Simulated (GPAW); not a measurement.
NbC (Niobocarbide):

```
CELL_PARAMETERS angstrom
0.00000 2.23455 2.23455
2.23455 0.00000 2.23455
2.23455 2.23455 0.00000
ATOMIC_POSITIONS crystal
Nb 0.00000 0.00000 0.00000
C 0.50000 0.50000 0.50000
```

Program: GPAW 26.7.0. Alike in all runs: task band structure; cell as given; cutoff (eV) 800; smearing fermi-dirac 0.05 eV.

Question: Order these runs on this cell by their pressure, lowest first.
A. level LDA; potentials or basis the program's PAW data sets (release 1.2.1) made for this functional, pw; spin off; k mesh 10 × 10 × 10; band points 80
B. level RPBE; potentials or basis the program's PAW data sets (release 1.2.1) made for this functional, pw; spin off; k mesh 10 × 10 × 10; band points 80
C. level PBEsol; potentials or basis PAW data sets generated in the run's folder for this functional, pw; spin SOC, no magnetisation; k mesh 7 × 7 × 7; band points 100; spin axis theta (degrees) 90; spin axis phi (degrees) 45; soc after scf second variation

Answer: A (-11.4 GPa), C (-5.6 GPa), B (5.9 GPa).

Caveats: spin-orbit coupling was added after a scalar SCF, so levels and gaps hold it while energy, forces, pressure and moments don't (some runs).

Runs at the PBE level aren't shown here.

Wall times with 2 atoms in the input: PBEsol band structure, 44 s; LDA band structure, 47 s; RPBE band structure, 49 s. They ran on one thread of Arm Neoverse V1. Each time covers all that its run computed. The hosts were shared with other jobs, which can slow a run.
